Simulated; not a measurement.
Input and command of a calculation (plane waves; scalar-relativistic PAW potentials unless the input names others):

```yaml
crystal:
  lattice:
    - [4.4105203337, -0.0661458337, -0.0053233536]
    - [-0.0661458337, 4.2482568047, -0.053826842]
    - [-0.0075120978, -0.0759582265, 6.4914217814]
  atoms:
    - { symbol: In, position: [-0.0037428324, -0.0042970594, 0.5103762918] }
    - { symbol: Ga, position: [0.6076200547, 0.4677455508, -0.0370300249] }
    - { symbol: As, position: [0.43722909, -0.0241009623, 0.8278411755] }
    - { symbol: As, position: [-0.0411063123, 0.560652471, 0.1988125577] }
basis:
  ecutwfc: 420
kpoints:
  mp_grid: { grid: [12, 12, 8] }
hamiltonian:
  xc: pbe96
scf:
  occupations: { method: gaussian, width: 0.15 }
  max_iter: 100
output:
  forces: true
  eigenvalues: true
  stress: true
```

```bash
dft run input.yaml --threads 2 --pin off --max-ram 5120MiB --backend cpu --events-out ev --progress --plain --runs-dir out
```

Task: Will this input run?

Result: The program refuses it, because of an unknown functional (hamiltonian.xc: "lda" → "pbe96"). With the sound run's settings it is accepted.

Abridged log:
```
Error: YAML parse error: error: line 16 column 7: hamiltonian.xc: unknown variant `pbe96`, expected one of `lda`, `lda-pw`, `pw92`, `pbe`, `pbesol`, `rpbe`, `revpbe`, `blyp`, `pbe0`, `revpbe0`, `b3lyp`, `b3lyp5`, `hse06`, `wpbeh`, `hiss`, `lc_wpbe`, `cam_b3lyp`, `hf`, `r2scan`, `r2scanh`, `r2scan0`, `r2scan50`
  --> <input>:16:7
   |
14 |   mp_grid: { grid: [12, 12, 8] }
15 | hamiltonian:
16 |   xc: pbe96
   |       ^ hamiltonian.xc: unknown variant `pbe96`, expected one of `lda`, `lda-pw`, `pw92`, `pbe`, `pbesol`, `rpbe`, `revpbe`, `blyp`, `pbe0`, `revpbe0`, `b3lyp`, `b3lyp5`, `hse06`, `wpbeh`, `hiss`, `lc_wpbe`, `cam_b3lyp`, `hf`, `r2scan`, `r2scanh`, `r2scan0`, `r2scan50`
17 | scf:
18 |   occupations: { method: gaussian, width: 0.15 }
   |
```